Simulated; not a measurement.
# Sr2CoWO6: forces, levels, charges and fields

One self-consistent run on Sr2CoWO6 (a database entry, slightly rescaled), nothing relaxed, to see gap or metal, charges, bonding, and the stress on the cell.

The COD entry's cell or inner coordinates are ideal or old and differ from later refinements, so a difference from it is no clean test against experiment.

Method: DFT, PBE, no spin polarisation, plane waves, PAW.

### 1 The system as given

Symmetry: Fm-3m, No. 225, cubic system. The conventional cell has a = 7.932 Å, b = 7.932 Å, c = 7.932 Å, α = 90.00°, β = 90.00°, γ = 90.00°. W (site symmetry m-3m) has 6 O at 1.98 Å as nearest neighbours. Sr (site symmetry -43m) has 12 O at 2.80 Å as nearest neighbours. O (site symmetry 4mm) has 1 W at 1.98 Å and 1 Co at 1.98 Å and 4 Sr at 2.80 Å as nearest neighbours. Around Co (site symmetry m-3m) lie 6 O at 1.98 Å.

Its coordinates follow in the input file.

The run starts from a saved solution of this cell (checkpoint.read), perhaps found on another mesh.

### 2 The run

File input.yaml:

```yaml
crystal:
  lattice:
    - [0.0, 3.966036, 3.966036]
    - [3.966036, 0.0, 3.966036]
    - [3.966036, 3.966036, 0.0]
  atoms:
    - { symbol: W, position: [0.0, 0.0, 0.0] }
    - { symbol: Sr, position: [0.25, 0.25, 0.25] }
    - { symbol: Sr, position: [0.75, 0.75, 0.75] }
    - { symbol: O, position: [0.75, 0.25, 0.25] }
    - { symbol: O, position: [0.25, 0.75, 0.25] }
    - { symbol: O, position: [0.25, 0.75, 0.75] }
    - { symbol: O, position: [0.75, 0.25, 0.75] }
    - { symbol: O, position: [0.25, 0.25, 0.75] }
    - { symbol: O, position: [0.75, 0.75, 0.25] }
    - { symbol: Co, position: [0.5, 0.5, 0.5] }
  symmetry: { tolerance: 0.0003 }
kpoints:
  mp_grid: { grid: [7, 7, 7], shift: [0, 0, 0] }
  band_path:
    path:
      - [0.0, 0.0, 0.0]
      - [0.5, 0.0, 0.5]
      - [0.625, 0.25, 0.625]
      - [0.375, 0.375, 0.75]
      - [0.0, 0.0, 0.0]
      - [0.5, 0.5, 0.5]
      - [0.5, 0.25, 0.75]
      - [0.5, 0.0, 0.5]
    npoints: 10
magnetization:
  spin_polarized: false
scf:
  occupations: { method: fermi_dirac }
  lower_state_search: "off"
  max_iter: 200
hamiltonian:
  pseudopotentials: { kind: paw }
  xc: pbe
basis:
  ecutwfc: 420
  fft_grid_basis: typed
output:
  forces: true
  stress: true
  eigenvalues: true
  bader: true
  populations: true
  elf: true
  write_potential: true
  volumetric_format: npy
  dos:
    e_range: [-12, 8]
    de: 0.05
    projected: { site_lists: { Co: [Co], O: [O], Sr: [Sr], W: [W] } }
checkpoint:
  read: saved_state
```

Started as:

```bash
dft run input.yaml --threads 1 --pin off --max-ram 2560MiB --backend cpu --events-out ev --progress --plain --runs-dir out
```

**Question.** What will these runs give? Wanted: largest force; pressure; character; Bader charges.

The runs gave:

| quantity | value |
| --- | --- |
| largest force | 1.226 eV/Å on O |
| pressure | -6.6 GPa |
| formation energy (elements from separate runs) | -2.24 eV/atom |
| character | metal |
| density of states, mean within 0.25 eV of the Fermi level | 3.7 per eV per cell |
| Bader charges | W +2.75, Sr +1.61, O -1.21, Co +1.29 e |

**Reading.** It is a metal; within 0.25 eV of the Fermi level the density of states averages 3.7 per eV per cell, mostly Co d (67 %) and O p (16 %). Semilocal functionals often make such open-shell compounds metallic where a U or a hybrid opens a gap. W loses most charge (+2.75 e on average) and O gains most (-1.21 e). At -6.6 GPa the cell is stretched and would shrink. With forces up to 1.23 eV/Å (on O), a relaxation would move the atoms.

Caveats: an odd count of electrons without spin polarisation forces a partly filled band; a 3d oxide or halide that comes out metallic without a U or exact exchange, which may be an insulator in nature; no spin polarisation, so a magnetic state may lie lower.

The run behind this (10 atoms in its input) took 83 s of wall time on one thread of Arm Neoverse V2. The host was shared, so the time is rough. The program was a development build.
